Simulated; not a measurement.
MoPt under changes of volume

One of the cells (15.605 Å³/atom); the others are scaled copies at fixed shape and fractional positions:

```
CELL_PARAMETERS angstrom
2.82147 0.00000 0.00000
-1.41074 2.44347 0.00000
0.00000 0.00000 4.52709
ATOMIC_POSITIONS crystal
Pt 0.33333 0.66667 0.50000
Mo 0.66667 0.33333 0.00000
```

The cell comes from a database or a generator and needn't be the stable form of this composition.

| Item | Value |
| --- | --- |
| Program | unnamed code |
| Functional | PBE0 |
| Potentials or basis | built-in PAW |
| Cutoff | 420 eV (not typed: the program's choice for these potentials) |
| k mesh | 6 × 6 × 4 |
| Occupations | fermi-dirac, width 0.05 eV |
| Spin | no spin polarisation |

| volume (Å³/atom) | energy over the lowest point (meV/atom) | pressure (GPa) |
| --- | --- | --- |
| 14.669 | 9.10 | 8.1 |
| 14.981 | 0.00 | 1.3 |
| 15.293 | 3.37 | -4.7 |
| 15.605 | 17.82 | -10.0 |
| 15.917 | 42.09 | -14.8 |
| 16.230 | 75.05 | -19.0 |
| 16.542 | ? | ? |

What does the run at 16.542 Å³/atom give?

Energy over the lowest point 115.71 meV/atom; pressure -22.7 GPa.

Worked out: A Birch-Murnaghan fit of order 3 (a polynomial in V^(-2/3)) to the other rows has its minimum at 15.05 Å³/atom with B0 = V·E''(V) = 302 GPa and B' = 5.0 at fixed shape and positions, which overstates the stiffness. It gives 115.58 meV/atom at 16.542 Å³/atom, against the run's 115.71, and -dE/dV = -22.6 GPa, against -22.7.

Energies are extrapolated to zero smearing.

Caveats: all runs use coarse meshes; the PAW data sets come from PBE, with cores solved anew for the run's functional, which leaves a small shift of forces and pressure; the thresholds are loose for stress.

Timing: 7 timed runs behind this (PBE0 single point; inputs of 2 atoms) took 23 to 29 s of wall time each (median 27 s), on 2 threads of Intel Xeon at 2.7 GHz. Launch command: `dft run input.yaml --threads 2 --pin off --max-ram 5632MiB --backend cpu --events-out ev --progress --plain --runs-dir out`. The hosts were shared, so the times are rough. The program was a development build.
